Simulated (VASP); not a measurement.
Crystal: LaBi.

```
CELL_PARAMETERS angstrom
0.00000 3.27719 3.27719
3.27719 0.00000 3.27719
3.27719 3.27719 0.00000
ATOMIC_POSITIONS crystal
La 0.00000 0.00000 0.00000
Bi 0.50000 0.50000 0.50000
```

Program: VASP 6.6.1. Alike in all runs: potentials or basis VASP PAW PBE potentials, release 64 (La, Bi_d); cell as given; k mesh 10 × 10 × 10; cutoff (eV) 520; smearing methfessel-paxton 0.1 eV. Hardware: 4 MPI ranks on Intel(R) Xeon(R) 6975P-C (Granite Rapids) (shared host).

**Question.** Order these runs on this cell by their wall time, lowest first.
A. task density of states; level PBEsol; spin off; k mesh for the DOS 15 × 15 × 15; occupations for the DOS tetrahedron
B. task band structure; level r2SCAN; spin off
C. task band structure; level PBEsol; spin SOC, no magnetisation

**Answer.** A (27 s), B (170 s), C (450 s).

Caveats: spin-orbit coupling is left out, which moves the levels of the heavy elements (some runs).
